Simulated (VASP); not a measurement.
A run of VASP 6.6.1:

Contents of INCAR:

```
PREC     = Accurate       # precision mode
ENCUT    = 520            # plane-wave cutoff, eV
EDIFF    = 1E-7           # SCF threshold, eV
ISMEAR   = 0              # smearing method
SIGMA    = 0.1            # smearing width, eV
LREAL    = False          # projectors in reciprocal space
LASPH    = True           # aspherical terms in the spheres
NELM     = 100            # most SCF steps
ALGO     = Fast           # electronic algorithm
ISIF     = 2              # what is computed and relaxed
LWAVE    = False          # write WAVECAR
LCHARG   = False          # write CHGCAR
GGA      = PS             # functional
NBANDS   = 24             # bands
```

The input KPOINTS:

```
Automatic mesh
0
Gamma
  6 6 6
```

File POSCAR:

```
TaP
1.0
   -1.6624996000      1.6624996000      5.7006965200
    1.6624996000     -1.6624996000      5.7006965200
    1.6624996000      1.6624996000     -5.7006965200
Ta P
2 2
Direct
    0.7495844200      0.2495844200      0.5000000000
    0.9995844200      0.9995844200      0.0000000000
    0.1664175700      0.6664175700      0.5000000000
    0.4164175700      0.4164175700      0.0000000000
```

Potentials or basis: VASP PAW PBE potentials, release 64 (Ta_pv, P).

Run with:

```console
$ cat potpaw_PBE.64/Ta_pv/POTCAR potpaw_PBE.64/P/POTCAR > POTCAR
$ mpirun -np 1 vasp_std > vasp.out
```

Hardware: 1 thread of Intel(R) Xeon(R) 6975P-C (Granite Rapids) (shared host).

Task: Estimate the wall time of this run.

Result: Run time: 120 s on 1 thread of Intel(R) Xeon(R) 6975P-C (Granite Rapids), on a shared host, peak memory 0.34 GiB. Counts: scf iterations 25, k points 30.
